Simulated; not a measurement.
Density of states of C (P6_3/mmc, a = 2.503 Å, b = 2.503 Å, c = 4.169 Å, α = 90.00°, β = 90.00°, γ = 120.00°), in states per eV and primitive cell, averaged over bins of 0.3 eV. Computed with an electronic-structure code, DFT r2SCAN, scalar-relativistic, plane waves, PAW.

Cutoff 500 eV; k points 12×12×6 on the computed 4-atom cell (Γ-centred); Gaussian smearing, width 0.02 eV; no spin polarisation.

The cell is relaxed at this level. The states (both spins) are summed by tetrahedra on a 18×18×9 mesh at the self-consistent density. Energies are bin centres; the table starts no lower than −8 eV and ends at 6 eV, or lower where the solved bands end.

The gap is 3.60 eV at this level, with the zero inside it.

```
E − E_F (eV) total C 2p C 2s
       -7.90   1.30  1.21  0.09
       -7.60   1.36  1.27  0.08
       -7.30   1.49  1.41  0.08
       -7.00   1.54  1.46  0.08
       -6.70   1.50  1.43  0.07
       -6.40   2.18  2.11  0.06
       -6.10   1.48  1.43  0.05
       -5.80   1.30  1.26  0.04
       -5.50   1.14  1.11  0.03
       -5.20   0.99  0.96  0.03
       -4.90   0.78  0.76  0.02
       -4.60   0.67  0.65  0.02
       -4.30   0.54  0.52  0.01
       -4.00   0.44  0.43  0.01
       -3.70   0.38  0.37  0.01
       -3.40   0.30  0.30  0.00
       -3.10   0.24  0.24  0.00
       -2.80   0.18  0.18  0.00
       -2.50   0.12  0.12  0.00
       -2.20   0.07  0.07  0.00
       -1.90   0.02  0.02  0.00
       -1.60   0.00  0.00  0.00
       -1.30   0.00  0.00  0.00
       -1.00   0.00  0.00  0.00
       -0.70   0.00  0.00  0.00
       -0.40   0.00  0.00  0.00
       -0.10   0.00  0.00  0.00
        0.20   0.00  0.00  0.00
        0.50   0.00  0.00  0.00
        0.80   0.00  0.00  0.00
        1.10   0.00  0.00  0.00
        1.40   0.00  0.00  0.00
        1.70   0.00  0.00  0.00
        2.00   0.02  0.01  0.00
        2.30   0.05  0.04  0.00
        2.60   0.07  0.06  0.00
        2.90   0.10  0.07  0.00
        3.20   0.34  0.19  0.11
        3.50   0.85  0.49  0.26
        3.80   1.04  0.66  0.27
        4.10   1.13  0.73  0.27
        4.40   1.15  0.77  0.26
        4.70   1.22  0.78  0.30
        5.00   1.32  0.85  0.31
        5.30   1.57  1.06  0.32
        5.60   1.88  1.32  0.34
```

The columns after the total are the Löwdin projections on the occupied valence shells of the potentials. The rest of the total lies in shells that are empty in the free atom, which aren't projected, and between the atoms.

Time and hardware: of two timed runs behind this (inputs of 4 atoms), the shorter took 5.5 s of wall time and the longer 39 s, on one thread of Intel Xeon Platinum 8488C (Sapphire Rapids), where recorded. Among them: r2SCAN single point, 39 s. Launch command of the longer: `dft run input.yaml --threads 1 --pin off --max-ram 2560MiB --backend cpu --events-out ev --progress --plain --runs-dir out`. Some hosts were shared, so the times are rough. The program was a development build.
